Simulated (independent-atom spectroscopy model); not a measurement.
# Simulated characterisation of Sr₃As₂O₈

Density 4.94 g/cm³ (from a DFT-relaxed cell); formula mass 541 g/mol; mass fractions Sr 48.6 %, As 27.7 %, O 23.7 %.

**Photoelectron survey.** Simulated without chemical shifts from Dirac-Slater cross sections, dipole angular factors and TPP-2M paths; analyser transmission is flat. The TPP-2M gap parameter is set to 0, which shortens the paths if the solid is an insulator. At this photon energy non-dipole terms are ignored and TPP-2M is extrapolated. Listed are full shells bound by more than 14 eV, with kinetic energy above 150 eV and area above 1 % of the strongest (a doublet is listed only if both partners pass the cuts on binding and kinetic energy, and then whole if its stronger partner passes 1 %); Auger lines and the 2s levels of N, O and F are left out, and shallow levels are bands in real solids.

Conditions: photon energy 9251.7 eV, 54.7° between source and analyser.

```
binding energy (eV)  assignment  relative intensity
               20.1    Sr 4p3/2                 1.9
               21.6    Sr 4p1/2                 1.1
               38.9       Sr 4s                 3.1
              134.2    Sr 3d5/2                 1.5
              136.0    Sr 3d3/2                 1.1
              141.2    As 3p3/2                 4.9
              146.2    As 3p1/2                 2.7
              204.7       As 3s                 8.5
              270.0    Sr 3p3/2                15.7
              280.3    Sr 3p1/2                 8.8
              358.7       Sr 3s                20.5
              532.0        O 1s                14.5
             1323.6    As 2p3/2                31.7
             1359.1    As 2p1/2                17.5
             1527.0       As 2s                48.2
             1940.0    Sr 2p3/2                89.3
             2007.0    Sr 2p1/2                50.0
             2216.0       Sr 2s               100.0
```

**Core-loss edges.** Simulated for a thin specimen: atoms × partial cross section (first Born approximation, Dirac-Hartree-Slater continuum), single scattering, no white lines or giant resonances. Listed are K, p, d and f edges from 35 to 3200 eV; where a pair is split by more than 0.35 of the window only the lower edge is given, and overlap of windows is ignored.

Conditions: 80 keV beam, collection semi-angle 50 mrad, window 200 eV.

| edge (eV) | assignment | relative intensity | cross section (b) |
| --- | --- | --- | --- |
| 42 | As M4,5 | 100.0 | 513000 |
| 134 | Sr M4,5 | 54.5 | 186000 |
| 141 | As M2,3 | 8.2 | 42000 |
| 270 | Sr M2,3 | 6.2 | 21100 |
| 532 | O K | 4.0 | 5100 |
| 1324 | As L2,3 | 0.46 | 2360 |
| 1940 | Sr L2,3 | 0.26 | 906 |
